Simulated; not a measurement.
# Ti (hcp): from the first guess to the electronic structure, part 1 of 2

Aim: bring Ti (hcp) to zero pressure, then compute its bands, density of states and charges. Whether the element takes this structure at low temperature is a separate question.

Program: an electronic-structure code. Level of theory: DFT PBE, scalar-relativistic, plane waves, PAW. These are calculated values, not measurements.

**Measured values to compare with.**

From “Impact of oxygen ordering on titanium lattice parameters”, 2024, arxiv:2402.07147, for a bulk crystal of Ti at 298 K: lattice constant a 2.9536 ± 0.0001 Å; lattice constant c 4.685 ± 0.0001 Å.

The results are compared with them further down.

## Step 1: The structure to begin with

The structure is hexagonal, space group P6_3/mmc (No. 194). Conventional cell: a = 2.950 Å, b = 2.950 Å, c = 4.685 Å, α = 90.00°, β = 90.00°, γ = 120.00°. Around Ti (site symmetry -6m2) lie 12 Ti at 2.90 to 2.95 Å.

Coordinates:

```cif
data_structure
_symmetry_space_group_name_H-M 'P6_3/mmc'
_symmetry_Int_Tables_number 194
_cell_length_a 2.9500
_cell_length_b 2.9500
_cell_length_c 4.6846
_cell_angle_alpha 90.000
_cell_angle_beta 90.000
_cell_angle_gamma 120.000
_cell_volume 35.31
loop_
_atom_site_label
_atom_site_type_symbol
_atom_site_symmetry_multiplicity
_atom_site_Wyckoff_symbol
_atom_site_fract_x
_atom_site_fract_y
_atom_site_fract_z
_atom_site_occupancy
Ti1 Ti 2 d 0.33333 0.66667 0.75000 1
```

## Step 2: Full relaxation

input.yaml reads:

```yaml
crystal:
  lattice:
    - [2.95, 0.0, 0.0]
    - [-1.475, 2.5547749412, 0.0]
    - [0.0, 0.0, 4.6846]
  atoms:
    - { symbol: Ti, position: [0.3333333333, 0.6666666667, 0.75] }
    - { symbol: Ti, position: [0.6666666667, 0.3333333333, 0.25] }
basis:
  ecutwfc: 420
  ecutrho_ratio: 4
kpoints:
  mp_grid: { grid: [16, 16, 10] }
hamiltonian:
  xc: pbe
scf:
  occupations: { method: gaussian, width: 0.05 }
output:
  forces: true
  stress: true
  eigenvalues: true
relax:
  f_tol: 0.01
  max_steps: 60
  cell: { stress_tol: 0.04 }
```

The program printed:

```text
Warning: RAYON_NUM_THREADS=8 ignored (pool sized by the plan → 8); use --threads N
Engine: dft, x86_64-unknown-linux-gnu
Pseudopotentials: kind: paw
Pseudopotential: Ti, paw, valence charge 12, recommended cutoff 420 eV (normal), Ti.paw
Functional definition: PBE
  parameter kappa = 0.804
  parameter beta = 0.06672455060314922
  exchange = pbe_x(kappa = kappa, mu = beta*pi^2/3)
  correlation = pbe_c(beta = beta)
Crystal: 2 atoms, lattice volume = 35.306 Å³
Basis set: ecut = 420 eV, 687 PW (Γ), exchange–correlation on 40×40×64 points (8 copies of the dense FFT grid, shifted against one another)
Bands: 16, of which v1, the nominal top of the filled ones, is band 12 counted from 1 (11 counted from 0)
Symmetry: 24 space group operations
Space group: P63/mmc (ITA 194), of the structure as read, at distance tolerance 3.3e-5 Å
k-points: 180 of 2560
Non-local potential: Ti, projectors of the file, l = 0: 3, l = 1: 2, l = 2: 3, l = 3: 1
PAW form: soft (Blöchl's): semilocal exchange-correlation on the pseudo side does not see the compensation charge
PAW one-centre angular grid: Ti, 590 points (default); XC on 64 Gauss nodes
Initial density: superposition of atomic densities (neutral atoms: chi_scale 0, normalization atom), corrected by the library's trained network
Initial wavefunctions: pseudopotential atomic-orbital guess
Functional: x = pbe(κ = 0.804, μ = 0.2195149727645171), c = pbe(β = 0.06672455060314922)
SCF iter   1: F=—  HF=-4999.332485 eV  |F-HF|=—  |Δ(HF+E_count)|=         —  Δρ=5.02e-3  dr2=4.25e-3  ethr=1.77e-3  ⟨swp⟩=4.1  Hψ=11685  notcnv=0
preconditioner: auto → none  [metal: Δε(μ)=0.005 eV  Ē_g=2.793 eV  σ=0.050 eV  W_gap=0.06  n_scr=8 (ndim 8)  ℏωp=17.7 eV  f_vac=0.000  D(μ)=2.33/eV (n_scr^D=22)  sad-step TF]
SCF iter   2: F=—  HF=-4999.331548 eV  |F-HF|=—  |Δ(HF+E_count)|=   9.37e-4  Δρ=2.49e-3  dr2=1.13e-3  ethr=1.77e-5  ⟨swp⟩=1.0  Hψ=4320  notcnv=0
SCF iter   3: F=—  HF=-4999.331691 eV  |F-HF|=—  |Δ(HF+E_count)|=   1.43e-4  Δρ=3.34e-4  dr2=1.60e-5  ethr=4.72e-6  ⟨swp⟩=2.4  Hψ=4080  notcnv=0
SCF iter   4: F=—  HF=-4999.331725 eV  |F-HF|=—  |Δ(HF+E_count)|=   3.37e-5  Δρ=9.28e-5  dr2=2.60e-6  ethr=6.65e-8  ⟨swp⟩=2.3  Hψ=4746  notcnv=0
iter 5 did not close the SCF: its close was put off for the readings that it lacked (scf_convergence_deferred on its scf_iter line)
SCF iter   5: F=-4999.331724 eV  HF=-4999.331724 eV  |F-HF|=2.39e-10  |Δ(HF+E_count)|=   7.43e-7  Δρ=9.76e-6  dr2=2.10e-8  ethr=1.08e-8  ⟨swp⟩=3.0  Hψ=5056  notcnv=0
SCF iter   6: F=-4999.331724 eV  HF=-4999.331724 eV  |F-HF|=1.46e-11  |Δ(HF+E_count)|=   4.67e-9  Δρ=5.92e-7  dr2=6.71e-11  ethr=8.76e-11  ⟨swp⟩=2.1  Hψ=8853  notcnv=0
SCF 1 converged in 6 iterations: F = -4999.331724 eV  dr2 = 6.71e-11
relax step   1: F+E_penalty+E_count = -4999.33172396 eV  Δ(F+E_penalty+E_count) = +0.000e0 eV  max|allowed force component| = 1.480e-16 eV/Å  Δτ_max = 0.0000 Å  P = -1.648 GPa  Ω = 35.306 Å³  (6 SCF iters, dr2 threshold 1.00e-7 eV, accepted)
Crystal: 2 atoms, lattice volume = 34.132 Å³
Initial density: handed on by an earlier stage of this run
Initial wavefunctions: those handed on with the density
iter 1 solved again at ethr=2.24e-6 eV; its pass at ethr=3.10e-3 eV (dr2=5.37e-4 eV) is discarded
SCF iter   1: F=—  HF=-4999.330616 eV  |F-HF|=—  |Δ(HF+E_count)|=         —  Δρ=1.24e-3  dr2=5.30e-4  ethr=2.24e-6  ⟨swp⟩=2.0  Hψ=19260  notcnv=0
preconditioner: auto → none  [metal: Δε(μ)=0.005 eV  Ē_g=2.873 eV  σ=0.050 eV  W_gap=0.06  n_scr=8 (ndim 8)  ℏωp=18.0 eV  f_vac=0.000  D(μ)=2.24/eV (n_scr^D=22)]
SCF iter   2: F=—  HF=-4999.330535 eV  |F-HF|=—  |Δ(HF+E_count)|=   8.09e-5  Δρ=4.30e-4  dr2=2.92e-5  ethr=2.21e-6  ⟨swp⟩=2.5  Hψ=4264  notcnv=0
SCF iter   3: F=—  HF=-4999.330551 eV  |F-HF|=—  |Δ(HF+E_count)|=   1.60e-5  Δρ=1.37e-4  dr2=2.95e-6  ethr=1.22e-7  ⟨swp⟩=2.1  Hψ=3392  notcnv=0
iter 4 did not close the SCF: its close was put off for the readings that it lacked (scf_convergence_deferred on its scf_iter line)
SCF iter   4: F=-4999.330556 eV  HF=-4999.330556 eV  |F-HF|=7.05e-9  |Δ(HF+E_count)|=   4.85e-6  Δρ=1.40e-5  dr2=5.25e-8  ethr=1.23e-8  ⟨swp⟩=2.0  Hψ=3513  notcnv=0
iter 5 did not close the SCF: its close was put off for the readings that it lacked (scf_convergence_deferred on its scf_iter line)
SCF iter   5: F=-4999.330556 eV  HF=-4999.330556 eV  |F-HF|=5.98e-10  |Δ(HF+E_count)|=   3.58e-9  Δρ=2.17e-6  dr2=8.80e-10  ethr=2.19e-10  ⟨swp⟩=2.0  Hψ=3558  notcnv=0
SCF iter   6: F=-4999.330556 eV  HF=-4999.330556 eV  |F-HF|=2.73e-12  |Δ(HF+E_count)|=  3.33e-10  Δρ=2.51e-7  dr2=5.18e-12  ethr=3.66e-12  ⟨swp⟩=1.0  Hψ=8609  notcnv=0
SCF 2 converged in 6 iterations: F = -4999.330556 eV  dr2 = 5.18e-12
relax step   2: F+E_penalty+E_count = -4999.33055562 eV  Δ(F+E_penalty+E_count) = +1.168e-3 eV  max|allowed force component| = 3.978e-16 eV/Å  Δτ_max = 0.0000 Å  P = +2.146 GPa  Ω = 34.132 Å³  energy of the carried Pulay correction = +1.045e-4 eV  (6 SCF iters, dr2 threshold 2.00e-7 eV, rejected (line search))
Crystal: 2 atoms, lattice volume = 34.820 Å³
iter 1 solved again at ethr=6.52e-7 eV; its pass at ethr=3.10e-3 eV (dr2=1.56e-4 eV) is discarded
SCF iter   1: F=—  HF=-4999.334702 eV  |F-HF|=—  |Δ(HF+E_count)|=         —  Δρ=7.22e-4  dr2=1.87e-4  ethr=6.52e-7  ⟨swp⟩=2.0  Hψ=19649  notcnv=0
preconditioner: auto → none  [metal: Δε(μ)=0.005 eV  Ē_g=2.813 eV  σ=0.050 eV  W_gap=0.05  n_scr=8 (ndim 8)  ℏωp=17.8 eV  f_vac=0.000  D(μ)=2.30/eV (n_scr^D=22)]
SCF iter   2: F=—  HF=-4999.334677 eV  |F-HF|=—  |Δ(HF+E_count)|=   2.56e-5  Δρ=2.57e-4  dr2=1.04e-5  ethr=6.52e-7  ⟨swp⟩=3.0  Hψ=4941  notcnv=0
SCF iter   3: F=—  HF=-4999.334694 eV  |F-HF|=—  |Δ(HF+E_count)|=   1.68e-5  Δρ=8.58e-5  dr2=1.17e-6  ethr=4.35e-8  ⟨swp⟩=2.0  Hψ=3323  notcnv=0
SCF iter   4: F=—  HF=-4999.334696 eV  |F-HF|=—  |Δ(HF+E_count)|=   2.27e-6  Δρ=8.79e-6  dr2=2.14e-8  ethr=4.86e-9  ⟨swp⟩=2.0  Hψ=3506  notcnv=0
SCF iter   5: F=—  HF=-4999.334696 eV  |F-HF|=—  |Δ(HF+E_count)|=  1.86e-10  Δρ=1.59e-6  dr2=4.88e-10  ethr=8.92e-11  ⟨swp⟩=2.1  Hψ=3752  notcnv=0
SCF iter   6: F=-4999.334696 eV  HF=-4999.334696 eV  |F-HF|=1.82e-12  |Δ(HF+E_count)|=  1.87e-10  Δρ=1.74e-7  dr2=2.51e-12  ethr=1.00e-12  ⟨swp⟩=3.3  Hψ=12950  notcnv=0
SCF 3 converged in 6 iterations: F = -4999.334696 eV  dr2 = 2.51e-12
relax step   3: F+E_penalty+E_count = -4999.33469595 eV  Δ(F+E_penalty+E_count) = -2.972e-3 eV  max|allowed force component| = 4.718e-16 eV/Å  Δτ_max = 0.0000 Å  P = -0.148 GPa  Ω = 34.820 Å³  energy of the carried Pulay correction = +4.301e-5 eV  (6 SCF iters, accepted)
Crystal: 2 atoms, lattice volume = 34.770 Å³
iter 1 solved again at ethr=5.23e-9 eV; its pass at ethr=3.10e-3 eV (dr2=1.25e-6 eV) is discarded
SCF iter   1: F=—  HF=-4999.334745 eV  |F-HF|=—  |Δ(HF+E_count)|=         —  Δρ=7.64e-5  dr2=1.62e-6  ethr=5.23e-9  ⟨swp⟩=2.2  Hψ=18886  notcnv=0
preconditioner: auto → none  [metal: Δε(μ)=0.003 eV  Ē_g=2.820 eV  σ=0.050 eV  W_gap=0.03  n_scr=8 (ndim 8)  ℏωp=17.8 eV  f_vac=0.000  D(μ)=2.29/eV (n_scr^D=22)]
iter 2 did not close the SCF: its close was put off for the readings that it lacked (scf_convergence_deferred on its scf_iter line)
SCF iter   2: F=-4999.334750 eV  HF=-4999.334749 eV  |F-HF|=5.28e-8  |Δ(HF+E_count)|=   4.59e-6  Δρ=3.06e-5  dr2=1.16e-7  ethr=5.23e-9  ⟨swp⟩=3.0  Hψ=5059  notcnv=0
iter 3 did not close the SCF: its close was put off for the readings that it lacked (scf_convergence_deferred on its scf_iter line)
SCF iter   3: F=-4999.334750 eV  HF=-4999.334750 eV  |F-HF|=8.30e-9  |Δ(HF+E_count)|=   5.28e-8  Δρ=9.08e-6  dr2=1.02e-8  ethr=4.83e-10  ⟨swp⟩=2.0  Hψ=3545  notcnv=0
iter 4 did not close the SCF: its close was put off for the readings that it lacked (scf_convergence_deferred on its scf_iter line)
SCF iter   4: F=-4999.334750 eV  HF=-4999.334750 eV  |F-HF|=6.09e-11  |Δ(HF+E_count)|=   1.00e-8  Δρ=8.58e-7  dr2=1.48e-10  ethr=4.25e-11  ⟨swp⟩=2.0  Hψ=3526  notcnv=0
iter 5 did not close the SCF: its close was put off for the readings that it lacked (scf_convergence_deferred on its scf_iter line)
SCF iter   5: F=-4999.334750 eV  HF=-4999.334750 eV  |F-HF|=1.82e-12  |Δ(HF+E_count)|=  8.28e-11  Δρ=2.64e-8  dr2=8.02e-14  ethr=1.00e-12  ⟨swp⟩=2.1  Hψ=3360  notcnv=0
SCF iter   6: F=-4999.334750 eV  HF=-4999.334750 eV  |F-HF|=1.82e-12  |Δ(HF+E_count)|=    0.00e0  Δρ=4.93e-9  dr2=4.05e-15  ethr=1.00e-12  ⟨swp⟩=1.0  Hψ=6520  notcnv=0
SCF 4 converged in 6 iterations: F = -4999.334750 eV  dr2 = 4.05e-15
relax step   4: F+E_penalty+E_count = -4999.33474955 eV  Δ(F+E_penalty+E_count) = -5.360e-5 eV  max|allowed force component| = 6.106e-16 eV/Å  Δτ_max = 0.0000 Å  P = +0.017 GPa  Ω = 34.770 Å³  energy of the carried Pulay correction = +4.764e-5 eV  (6 SCF iters, dr2 threshold 2.00e-7 eV, accepted)
Initial wavefunctions: pseudopotential atomic-orbital guess (no wavefunctions were taken with the density)
iter 1 solved again at ethr=9.27e-10 eV; its pass at ethr=3.10e-3 eV (dr2=2.23e-7 eV) is discarded
SCF iter   1: F=—  HF=-4999.334695 eV  |F-HF|=—  |Δ(HF+E_count)|=         —  Δρ=1.50e-5  dr2=1.02e-8  ethr=9.27e-10  ⟨swp⟩=3.0  Hψ=20433  notcnv=0
SCF iter   2: F=—  HF=-4999.334700 eV  |F-HF|=—  |Δ(HF+E_count)|=   4.83e-6  Δρ=7.32e-6  dr2=2.65e-9  ethr=4.23e-11  ⟨swp⟩=2.0  Hψ=4695  notcnv=0
SCF iter   3: F=—  HF=-4999.334700 eV  |F-HF|=—  |Δ(HF+E_count)|=   3.13e-9  Δρ=1.40e-6  dr2=3.96e-10  ethr=1.10e-11  ⟨swp⟩=2.9  Hψ=4836  notcnv=0
SCF iter   4: F=—  HF=-4999.334700 eV  |F-HF|=—  |Δ(HF+E_count)|=  5.46e-12  Δρ=4.27e-7  dr2=2.50e-11  ethr=1.65e-12  ⟨swp⟩=3.0  Hψ=5053  notcnv=0
iter 5 did not close the SCF: its close was put off for the readings that it lacked (scf_convergence_deferred on its scf_iter line)
SCF iter   5: F=-4999.334700 eV  HF=-4999.334700 eV  |F-HF|=0.00e0  |Δ(HF+E_count)|=  1.46e-11  Δρ=1.11e-7  dr2=1.60e-12  ethr=1.00e-12  ⟨swp⟩=1.0  Hψ=2880  notcnv=0
SCF iter   6: F=-4999.334700 eV  HF=-4999.334700 eV  |F-HF|=0.00e0  |Δ(HF+E_count)|=    0.00e0  Δρ=2.11e-8  dr2=4.66e-14  ethr=1.00e-12  ⟨swp⟩=3.0  Hψ=10085  notcnv=0
SCF 5 converged in 6 iterations: F = -4999.334700 eV  dr2 = 4.66e-14
relax step   5: F+E_penalty+E_count = -4999.33469973 eV  Δ(F+E_penalty+E_count) = +4.982e-5 eV  max|allowed force component| = 5.921e-16 eV/Å  Δτ_max = 0.0000 Å  P = +0.020 GPa  Ω = 34.770 Å³  stress off target by 3.84e-2 GPa  SCF on the basis re-selected at this cell (its energy is not comparable with the rows above)  (6 SCF iters)
basis re-selected at this cell: Δ(F+E_penalty+E_count) = +4.982e-5 eV, ΔP = +0.003 GPa vs the last step (what re-selecting the basis moved, of the pressure what is left beyond the Pulay correction that the steps carried, after the strain that the cell walked since its last selection, with what the two solves' SCF thresholds leave and, on support functions, any second-order correction that the steps lacked; it is no measure of the basis error at this ecutwfc). This SCF's stress stands 3.84e-2 GPa from its target on what of the cell is left free (relax.cell.stress_tol is 4.00e-2 GPa) and its largest allowed force component is 5.92e-16 eV/Å (relax.f_tol is 1.00e-2 eV/Å): within both
SCF converged after 6 iterations
Free energy (F): -4999.334700 eV
Harris-Foulkes:  -4999.334700 eV  (|F-HF|=0.00e0)
Internal energy: -4999.331833 eV  (E = F + TS)
E sigma→0 (E₀):  -4999.333266 eV
Entropy (-TS):   -0.002867 eV (-1.433 meV/atom)
Fermi energy:    13.378639 eV
--- Per-component energies (eV) ---
  E_band       = -315.318146
  E_kinetic    = 544.664372
  E_local      = -1626.686954  (includes V_loc(G=0)·N_el)
  E_nonlocal   = 16.051956
  E_hartree    = 668.089165
  E_xc         = -194.930655
  E_vxc        = -243.867240  (∫ρ·V_xc dr)
  E_paw        = -2095.099962  (= ΣΔE_a)
  E_vpaw       = -341.658848  (= ΣTr[D̂ρ^β])
  E_aug_tail   = 0.000231  (compensation charges beyond the density's cutoff)
  E_ewald      = -2311.419986
  E_smearing   = -0.002867  (= −TS)
  E_closure    = -0.000000  (closes the sum)
  Σ components = -4999.334700   (vs F -4999.334700, Δ=0.00e0)
--- Forces (eV/Å), atoms counted from 1 ---
  atom   1  Ti     0.00000000    -0.00000000     0.00000000
  atom   2  Ti     0.00000000     0.00000000     0.00000000
  max |Σ_I F_I| component: 3.70e-17 eV/Å
--- Stress (GPa, compression-positive) ---
        0.038387       0.000000       0.000000
        0.000000       0.038387       0.000000
        0.000000       0.000000      -0.017795
  P = ⅓ Tr σ = 0.0197 GPa (0.197 kbar)
--- Band table (eV; the first three rows and the last of 180) ---
  k-point 0: bands = ["-43.4504", "-43.3118", "-20.0584", "-19.4130", "-19.4130", "-19.3462", "-19.3110", "-19.3110", "7.1834", "10.6862", "14.1413", "14.1423", "14.1423", "14.2671", "14.6447", "14.6447"]
  k-point 1: bands = ["-43.4470", "-43.3153", "-20.0417", "-19.4105", "-19.4105", "-19.3644", "-19.3135", "-19.3135", "7.2681", "10.6447", "13.9930", "14.0986", "14.0986", "14.2197", "14.5973", "14.5973"]
  k-point 2: bands = ["-43.4373", "-43.3252", "-19.9929", "-19.4169", "-19.4033", "-19.4033", "-19.3208", "-19.3208", "7.5177", "10.4893", "13.6731", "14.0204", "14.0204", "14.0851", "14.4740", "14.4740"]
  k-point 179: bands = ["-43.3014", "-43.3014", "-19.8724", "-19.8724", "-19.6741", "-19.6741", "-19.4400", "-19.4400", "11.9624", "11.9624", "12.4508", "12.4508", "13.1394", "13.1394", "15.0432", "15.0432"]
--- Relaxed structure (4 steps of the walk, 3 accepted, 1 SCFs on fresh bases) ---
  F+E_penalty+E_count = -4999.33469973 eV   max|allowed force component| = 5.921e-16 eV/Å   (the final SCF, on the basis selected at the relaxed cell)
  cell:  # Å, volume = 34.7696 Å³
    - [2.939307745534599, 0.0, 0.0]
    - [-1.4696538727672994, 2.5455151771733293, 0.0]
    - [0.0, 0.0, 4.647073669515528]
  atoms:
    - { symbol: Ti, position: [0.33333333333333337, 0.6666666666666667, 0.7499999999999999] }
    - { symbol: Ti, position: [0.6666666666666667, 0.33333333333333337, 0.25] }
```

It took 2.7 s on 8 threads of an x86-64 CPU, shared host; peak memory 0.5 GiB.

How the relaxation went:

```
step  energy from step 1 (meV/atom)  largest force component (eV/Å)  pressure (GPa)  volume (Å³/atom)
   1                            0.0                           0.000           -1.65            17.653
   2                            0.6                           0.000            2.15            17.066
   3                           -1.5                           0.000           -0.15            17.410
   4                           -1.5                           0.000            0.02            17.385
   5                           -1.5                           0.000            0.02            17.385
```

Step 1 is the start. Step 2 was tried and not accepted. Step 5 repeats the geometry before it on a plane-wave basis chosen anew for the final cell, which leaves the energy as it was. The run keeps the 24 symmetry operations that it found, so it can't reach a distortion that breaks them.

In short: volume 17.385 Å³/atom, pressure 0.02 GPa, a metal on this mesh.

## Step 3: The cell, before and after

The cell before and after:

| cell as typed | before | after | change |
| --- | --- | --- | --- |
| a (Å) | 2.950 | 2.939 | -0.4 % |
| b (Å) | 2.950 | 2.939 | -0.4 % |
| c (Å) | 4.685 | 4.647 | -0.8 % |
| volume (Å³/atom) | 17.653 | 17.385 | -1.5 % |
| shortest distance (Å) | 2.896 | 2.877 | -0.6 % |
| space group | P6_3/mmc | P6_3/mmc | same |

(Continued in part 2 of 2.)
